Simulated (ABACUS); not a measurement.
Crystal: DySb.

```
Dy Sb
1.0
     0.00000    3.07650    3.07650
     3.07650    0.00000    3.07650
     3.07650    3.07650    0.00000
Dy Sb
1 1
Direct
  0.00000 0.00000 0.00000
  0.50000 0.50000 0.50000
```

- Program: ABACUS 3.10.1
- Task: single point
- Functional: PBE
- Potentials or basis: PseudoDojo NC SR 0.4.1 PBE standard, lanthanides 3+ (f in core)
- Cutoff: 1102 eV
- Density cutoff: 4408 eV
- Basis: plane waves
- k mesh: 8 × 8 × 8
- Occupations: fermi-dirac, width 0.05 eV
- Spin: collinear spin, ferromagnetic start
- Starting moments: [1.0, 1.0] μB

On this cell: largest force zero by symmetry; net moment 0.00 μB per cell; band gap on the k mesh none (metal or under the smearing width).

The same run follows on a disturbed copy (atoms moved at random, drawn with an rms of 0.05 Å):

```
Dy Sb
1.0
     0.00000    3.07650    3.07650
     3.07650    0.00000    3.07650
     3.07650    3.07650    0.00000
Dy Sb
1 1
Direct
  0.00037 0.00038 0.01043
  0.51087 0.50537 0.49180
```

Task: What changes?

Result: The energy (extrapolated to zero smearing) moves by +6.1 meV/atom; largest force 0.356 eV/Å; net moment 0.00 μB per cell; band gap on the k mesh none (metal or under the smearing width).

Forces on the atoms (eV/Å):
```
Dy  -0.219 -0.130  0.249
Sb   0.219  0.130 -0.249
```

Caveats: the magnetic or orbital state may not be the lowest; all typed moments are zero, and the program then starts from 1 μB on every atom; spin-orbit coupling is left out, which moves the levels of the heavy elements; the 4f electrons are frozen in the core as for a trivalent ion, so they carry no moment and show no levels.

Of two timed runs behind this (PBE single point; inputs of 2 atoms), the shorter needed 20 s of wall time and the longer 2.6 min, on 4 MPI ranks of Intel Xeon 6975P-C (Granite Rapids). Launch command: `OMP_NUM_THREADS=1 mpirun -np 4 abacus > log`. The hosts were shared, so the times are rough.
